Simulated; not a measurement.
# ScCuO₂: the change of pressure with volume scale

All results are calculated. Periodic Kohn-Sham DFT of a crystal at fixed atoms, scaled to volume_scale times the given cell; pressure positive in compression, energy less spherical unpolarised free atoms, largest_vzz the field gradient of largest size among the nuclei.

The cell before it is scaled or strained (space group R-3m, No. 166):
```
ScCuO2
1.0
      1.6077     0.9282     5.6963
     -1.6077     0.9282     5.6963
      0.0000    -1.8565     5.6963
Sc Cu O
1 1 2
Direct
  0.50000 0.50000 0.50000
  0.00000 0.00000 0.00000
  0.10520 0.10520 0.10520
  0.89480 0.89480 0.89480
```

Settings of every row: method all-electron PAW; functional PBEsol; relativity scalar; k mesh 12x12x12; filling fermi-dirac; smearing width 0.05 eV; nucleus gaussian.

Atom start moment: 0 on all atoms.

| row | volume scale | V (Å³/atom) | pressure (GPa) | largest V_zz (1e21 V/m^2) |
| --- | --- | --- | --- | --- |
| 1 | 0.96 | 12.241 | 3.659 | -7.18 |
| 2 | 0.99 | 12.624 | ? | ? |
| 3 | 1 | 12.752 | -2.829 | -6.228 |
| 4 | 1.02 | 13.006 | -5.579 | -5.794 |
| 5 | 1.06 | 13.516 | -10.257 | -4.996 |

Question: what pressure should row 2 give?

Worked fit of pressure. Take u = (V_r/V)^(2/3) − 1 with V_r = 12.879 Å³ an atom, which is twice the finite (Eulerian) strain; such expansions in the strain, on which the Birch-Murnaghan equation of state is built, carry the rest volume and the bulk modulus. The shown rows have u = 0.03445, 0.00663, -0.00652, -0.03167. Least squares give pressure = −4.2412 + 208.82 × u + 595.41 × u² GPa; a straight line predicts inner rows, each left out in turn, worse (root mean square 0.43 against 0.0033 GPa). The rows lie off it by 0.000, 0.002, -0.002, 0.000. The pressure vanishes at u = 0.0193, or V = 12.52 Å³ an atom, and there the bulk modulus at fixed shape and fractions is B = −V dP/dV = (2/3)(1 + u) dP/du = 157 GPa. Letting shape and atoms relax would as a rule lower it, by much in layered, chain or molecular crystals. The withheld row has u = 0.01342, so the fit gives −4.2412 + 208.82 × (0.01342) + 595.41 × (0.01342)² = -1.332 GPa.

The calculation gave -1.337 GPa. The fit lies 0.005 GPa (0.036 % of the column's range) above it; its largest miss of a shown row is 0.002 GPa.

The other values of row 2: largest V_zz -6.455 1e21 V/m^2.

Time and hardware: 5 timed runs behind this (inputs of 4 atoms) took 73 s to 2 min of wall time each (median 79 s), on one thread of Arm Neoverse V1 or Arm Neoverse V2. Launch command: `dft run input.yaml --threads 1 --pin off --max-ram 4096MiB --backend cpu --events-out ev --progress --plain --runs-dir out`. The hosts were shared with other jobs. The program was a development build.
